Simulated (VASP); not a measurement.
**VS2: relaxation of cell and atoms with PBE+D3(BJ)**

VS2:

```
V S
1.0
     3.26967    0.00000    0.00000
    -1.63483    2.83161    0.00000
     0.00000    0.00000    5.93307
V S
1 2
Direct
  0.00000 0.00000 0.00000
  0.66667 0.33333 0.76062
  0.33333 0.66667 0.23938
```

The cell is a database's computed one.

```json
{
  "Program": "VASP 6.6.1",
  "Task": "relaxation of cell and atoms",
  "Functional": "PBE",
  "Dispersion": "D3(BJ)",
  "Potentials or basis": "VASP PAW PBE potentials, release 64 (V_sv, S)",
  "Cutoff": "600 eV",
  "k mesh": "9 × 9 × 5",
  "Occupations": "gaussian, width 0.03 eV",
  "Spin": "collinear spin, ferromagnetic start",
  "Starting moments": "[-2.0, 0.0, 0.0] μB",
  "Further INCAR settings": "ALGO = Normal; EDIFF = 1e-06; AMIX = 0.2; BMIX = 0.0001; IBRION = 2; EDIFFG = -0.01; NSW = 90; ISIF = 3"
}
```

```
Relaxed volume                                        : 15.98 Å³/atom
Relaxed cell                                          : a = 3.139 Å, b = 3.139 Å, c = 5.618 Å, α = 90.00°, β = 90.00°, γ = 120.00°
Space group after relaxing (to 0.05 Å)                : P-3m1 (No. 164)
Energy gained by relaxing                             : 40.5 meV/atom
Ionic steps                                           : 31
Pressure after relaxing                               : -0.1 GPa
Band gap on the k mesh                                : none (metal or under the smearing width)
Net moment                                            : 0.00 μB per cell
Valence electrons inside the program's atomic spheres : V 11.61; S 3.70
Dispersion energy per atom                            : -0.437 eV
```

Forces on the atoms (eV/Å):
```
V    0.000  0.000  0.000
S    0.000  0.000  0.002
S    0.000  0.000 -0.002
```

Step by step:
```
step  energy change (eV)  largest force (eV/Å)  pressure (GPa)  volume (Å³)
   1              0.0000                0.1734           -4.00        54.93
   2             -0.0623                0.7358            1.68        51.36
   3             -0.0625                0.7167            1.50        51.47
   4             -0.0892                0.0236           -0.01        50.52
   5             -0.0915                0.1675            0.43        50.72
   6             -0.0951                0.0510           -0.81        51.06
   7             -0.0953                0.0202           -1.17        51.15
   8             -0.0978                0.0592           -1.02        50.99
   9             -0.1026                0.1741           -0.63        50.52
  10             -0.0984                0.4086            0.45        49.54
  11             -0.1032                0.2536           -0.31        50.22
  12             -0.1065                0.2170           -0.33        49.94
  13             -0.1127                0.1207           -0.38        49.20
  14             -0.1125                0.0740           -0.32        47.72
  15             -0.1149                0.0386           -0.33        48.50
  16             -0.1149                0.0230           -0.33        48.40
  17             -0.1159                0.0324           -0.07        48.28
  18             -0.1168                0.0473            0.18        48.15
  19             -0.1202                0.0343            0.51        47.90
  20             -0.1213                0.0273           -0.07        48.10
  21             -0.1213                0.0283            0.03        48.06
  22             -0.1213                0.0270           -0.03        48.08
  23             -0.1213                0.0275            0.03        48.07
  24             -0.1213                0.0070           -0.19        48.09
  25             -0.1213                0.0089           -0.10        48.08
  26             -0.1213                0.0030           -0.12        48.04
  27             -0.1214                0.0128            0.00        47.91
  28             -0.1214                0.0075           -0.01        47.95
  29             -0.1214                0.0063            0.11        47.90
  30             -0.1214                0.0090            0.09        47.90
  31             -0.1214                0.0023           -0.07        47.93
```

Final structure:
```
V S
1.0
     3.13855    0.00000    0.00000
    -1.56928    2.71807    0.00000
     0.00000    0.00000    5.61797
V S
1 2
Direct
  0.00000 0.00000 0.00000
  0.66667 0.33333 0.73887
  0.33333 0.66667 0.26113
```

Levels at points of the mesh, in eV from the Fermi level:
Spin up:
```csv
k point,band 9,band 10,band 11,band 12,band 13,band 14,band 15,band 16,band 17
"(0.00, 0.00, 0.00)",-2.87,-0.41,-0.25,-0.15,-0.15,0.53,0.53,3.19,3.19
```
Spin down:
| k point | band 11 | band 12 | band 13 | band 14 | band 15 | band 16 |
| --- | --- | --- | --- | --- | --- | --- |
| (0.00, 0.00, 0.00) | -0.25 | -0.15 | -0.15 | 0.53 | 0.53 | 3.19 |

It took 24 min on 1 thread of Intel(R) Xeon(R) Platinum 8559C (Emerald Rapids), on a shared host, peak memory 0.29 GiB.

With open d or f shells a metallic result of PBE can be an artefact of self-interaction; +U or a hybrid may open a gap.
